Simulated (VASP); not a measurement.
The system is GaAs.

```
Ga As
1.0
     3.99032    0.00000    0.00000
    -1.99516    3.45572    0.00000
     0.00000    0.00000    6.57843
Ga As
2 2
Direct
  0.33333 0.66667 0.00002
  0.66667 0.33333 0.50002
  0.33333 0.66667 0.37398
  0.66667 0.33333 0.87398
```

Measurements of this composition are mostly on another form, of space group No. 216.

Base run:

```yaml
Program: VASP 6.6.1
Functional: PBE0
Potentials_or_basis: VASP PAW PBE potentials, release 64 (Ga_d, As)
Cutoff: 520 eV
k_mesh: 6 × 6 × 3
Occupations: gaussian, width 0.03 eV
Spin: no spin polarisation
```

Its results: band gap on the k mesh 1.98 eV, direct; pressure 0.5 GPa.

The run is repeated on the same cell with these changes: functional from PBE0 to PBEsol. What comes out?

Band gap on the k mesh 0.43 eV, direct; pressure 0.0 GPa.

PBE0 gives the wider gap, since exact exchange removes part of the self-interaction.

Caveats: the PAW data sets were made with another functional, which shifts forces and pressure a little.

Wall times with 4 atoms in the input: PBEsol band structure, 16 s; PBE0 band structure, 35 min. They ran on 4 MPI ranks of Intel Xeon Platinum 8259CL (Skylake/Cascade Lake). Launch command: `mpirun -np 4 vasp_std > vasp.out`. This isn't a like-for-like benchmark. The hosts were shared with other jobs.
